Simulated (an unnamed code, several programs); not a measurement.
Ba₂CaMoO₆ (started from an entry of an open crystallographic database), relaxed with PBE in the unnamed code (plane waves, PAW): it is cubic, Fm-3m (No. 225); conventional cell a = 8.449 Å, 15.08 Å³ an atom. Ba is surrounded by 12 O at 2.99 Å; Ca is surrounded by 6 O at 2.29 Å; Mo is surrounded by 6 O at 1.93 Å; O is surrounded by 1 Mo at 1.93 Å and 1 Ca at 2.29 Å and 4 Ba at 2.99 Å. The cell was then scaled with its shape and fractional coordinates held, which makes it stiffer than a relaxed compression. No spin polarisation and no zero-point or thermal motion.

```csv
V (Å³/atom),E (meV/atom)
14.175,25.43
14.628,5.97
15.080,0.00
15.985,20.36
```

Question: Pass a cubic E = c₀ + c₁u + c₂u² + c₃u³, with u = V − 14.967 Å³, through these points.

Answer: c₀ = 0.34, c₁ = -6.289, c₂ = 29.183, c₃ = -3.6250 (meV and Å³).

Question: Where is the minimum, and what bulk modulus follows?

Answer: dE/du = 0 at u = +0.110, so V₀ = 15.08 Å³. B = V₀ d²E/dV² = 15.08 × (2c₂ + 6c₃u) = 15.08 × 55.973 = 844 meV/Å³, and 1 meV/Å³ is 0.16022 GPa: 135 GPa. A third-order Birch-Murnaghan fit to all five points gives 15.08 Å³ and 134 GPa.

Question: Predict the energy and the pressure at the withheld volume, 15.533 Å³.

Answer: With u = +0.566: E ≈ 5.47 meV and P = −dE/dV ≈ -3.73 GPa. The run gives 5.27 meV and, from its stress, -3.70 GPa.

Cost: 5 of the runs behind this (PBE single point; inputs of 10 atoms) took 1.9 to 2.4 s of wall time each (median 2.2 s), on 2 threads of Arm Neoverse V2. Launch command: `dft run input.yaml --threads 2 --pin off --max-ram 3686MiB --backend cpu --events-out ev --progress --plain --runs-dir out`. The hosts were shared, and the unnamed code was a development build.
